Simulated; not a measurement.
KMnF₃: experiment and calculation

**The experiment to reproduce.**

From a printed reference work, data compilation, for a bulk crystal of KMnF3 at 298 K: lattice constant a 4.19 Å.

How close the calculation comes is told below.

Method: DFT PBE, scalar-relativistic, plane waves, PAW.

Cutoff 420 eV; k points 6×6×6 on the computed 5-atom cell (Γ-centred); Gaussian smearing, width 0.02 eV; collinear spin from starting moments 0 4.62 0 0 0 μB.

Relaxed structure, symmetry kept:

Space group Pm-3m (No. 221). a = 4.252 Å, b = 4.252 Å, c = 4.252 Å, α = 90.00°, β = 90.00°, γ = 90.00°
```
atom site symmetry x y z
   K    1b m-3m  0.5000  0.5000  0.5000
  Mn    1a m-3m  0.0000  0.0000  0.0000
   F    3d    4/mm.m  0.5000  0.0000  0.0000
```

| Property | Result |
| --- | --- |
| Space group | Pm-3m (No. 221) |
| Volume per atom | 103.8 bohr³ |
| Formation energy from the elements' standard states (uncorrected) | -2.548 eV/atom |
| Kohn–Sham band gap | 1.33 eV |
| Löwdin character of the top 1 eV of the valence band | Mn 3d 73 %, F 2p 24 % |
| Löwdin character of the lowest 1 eV of the conduction band | Mn 3d 92 % (semilocal functionals without a Hubbard U place empty 3d levels too low) |
| Bader charges (e) | K (1 in the cell) 0.89, Mn (1 in the cell) 1.57, F (3 in the cell) -0.82 |
| Total moment | 5.00 μB per cell |
| Site moments (μB; atoms counted from 1 over the whole cell) | Mn (atom 2) 4.20, F (atom 3) 0.07, F (atom 4) 0.07, F (atom 5) 0.07 |

The cell holds one magnetic atom, so it can only be ferromagnetic; an antiferromagnetic order may lie lower.

Only this magnetic start was tried.

Measured lattice constant a of KMnF3: 4.19 Å (298 K; a printed reference work, data compilation). This calculation gives 4.252 Å (+1.5 %). The measured value has few digits, which limits the comparison. The calculation is for 0 K without zero-point motion. The calculated magnetic order may not be the real one, and cell, gap and energy hang on it, so these differences aren't the functional's alone.

Symmetry holds off the tilts and polar distortions that many cubic perovskites undergo.

Time and hardware: 4 timed runs behind this needed 3.8 to 96 s of wall time each, on 1 to 10 threads of Intel Xeon 6975P-C (Granite Rapids) or Intel Xeon Platinum 8259CL (Skylake/Cascade Lake), where recorded. Launch command of the longest: `dft run input.yaml --threads 10 --pin off --max-ram 40960MiB --backend cpu --events-out ev --progress --plain --runs-dir out`. Some hosts were shared with other jobs. The program was a development build.
